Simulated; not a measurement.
A crystal relaxed with r2SCAN+rVV10 has space group I-43m (No. 217) and a = 5.270 Å.

```json
{"atom": "Ge", "site": "2a", "x": "0.0000", "y": "0.0000", "z": "0.0000"}
{"atom": "Xx", "site": "8c", "x": "0.1853", "y": "0.1853", "z": "0.1853"}
```

With r2SCAN the valence top lies at H and the conduction bottom at Γ, 6.37 eV higher; the smallest vertical gap, at Γ, is 6.74 eV. The HSE06 gap is indirect, 7.94 eV (H to Γ), below the direct gap of 8.26 eV at Γ. PBE gives an indirect gap of 5.51 eV, from H to Γ; the least direct gap is 5.90 eV at Γ. Meshes: r2SCAN 8×8×8, HSE06 4×4×4, PBE 8×8×8. r2SCAN's ε∞ is 1.9 in all directions.

Q: Which element is Xx?
A. Cl
B. Br
C. I
D. F

A: D. Xx is F: a 5-atom cell of GeF4 started from a crystallographic database. Ge has 4 F at 1.69 Å; F has 1 Ge at 1.69 Å.

No spin polarisation and no zero-point or thermal motion.

Spin-orbit coupling is left out.

The meshes of the hybrids are coarse, so their gaps aren't converged to the digits shown.

Time and hardware: 8 timed runs behind this (inputs of 5 atoms) took 3.1 to 44 s of wall time each (median 14 s), on 2 threads of AMD EPYC 7R13 (Zen 3), plus one NVIDIA H100 GPU for 2 of the runs. The hosts were shared, and the program was a development build.
